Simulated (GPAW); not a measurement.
Set up this calculation in GPAW 26.7.0, as an ASE script.

```yaml
Task: relaxation of cell and atoms
Functional: LDA
Potentials_or_basis: the program's PAW data sets (release 1.2.1) made for this functional
Cutoff: 800 eV
Basis: pw
k_mesh: 10 × 10 × 10
Occupations: improved-tetrahedron-method
Spin: no spin polarisation
Maxiter: 150
Optimizer: LBFGS
Fmax: 0.01 eV/Å
Max_steps: 40
Convergence: density=1e-05 forces=0.0001
```

The system is GaN.

```
Ga N
1.0
     3.09957    0.00000    0.00000
     1.54979    2.68431    0.00000
     1.54979    0.89477    2.53079
Ga N
1 1
Direct
  0.00000 0.00000 0.00000
  0.25000 0.25000 0.25000
```

The cell is a database's computed one.

The cell isn't the ideal one: volume scaled by 0.92.

These files were run (other wordings do the same):

run.py

```python
from ase import Atoms
from ase.filters import FrechetCellFilter
from ase.io import write
from ase.optimize import LBFGS
from gpaw import GPAW, PW

atoms = Atoms(['Ga', 'N'],
              cell=[[3.0995736, 0.0, 0.0],
                    [1.5497868, 2.6843094785, 0.0],
                    [1.5497868, 0.8947698262, 2.5307912467]],
              scaled_positions=[[0.0, 0.0, 0.0],
                                [0.25, 0.25, 0.25]],
              pbc=True)

calc = GPAW(mode=PW(800),
            xc='LDA',
            kpts={'size': (10, 10, 10), 'gamma': True},
            occupations={'name': 'improved-tetrahedron-method'},
            nbands=11,
            convergence={'density': 1e-05, 'forces': 0.0001},
            maxiter=150,
            txt='gpaw.txt')
atoms.calc = calc
opt = LBFGS(FrechetCellFilter(atoms), trajectory='relax.traj', logfile='-')
done = opt.run(fmax=0.01, steps=40)
calc.write('gs.gpw')
write('result.traj', atoms)
print('Converged:', done)
print('Cell:', atoms.cell.cellpar().round(4))
print('Volume:', round(atoms.get_volume(), 4))
print(atoms.get_scaled_positions().round(5))
```

Potentials or basis: the program's PAW data sets (release 1.2.1) made for this functional, pw.

Launch:

```bash
$ OMP_NUM_THREADS=1 python run.py
```

It gave:

| Property | Result |
| --- | --- |
| Relaxed volume | 11.48 Å³/atom |
| Relaxed cell | a = 3.191 Å, b = 3.191 Å, c = 3.191 Å, α = 60.00°, β = 60.00°, γ = 60.00° |
| Space group after relaxing (to 0.05 Å) | F-43m (No. 216) |
| Energy gained by relaxing | 67.7 meV/atom |
| Ionic steps | 4 |
| Pressure after relaxing | 0.1 GPa |
| Band gap on the k mesh | 1.86 eV, direct |

Caveat: the data sets keep Ga 3d, Li 1s and Be 1s frozen, and some such compounds lay over 1.5 % in volume off other programs; the real-space grid changes only in steps as the cell moves.

Wall time 37 s on 1 thread of Intel(R) Xeon(R) Platinum 8375C CPU @ 2.90GHz (Ice Lake), with other jobs on the host, peak memory 0.2 GiB.
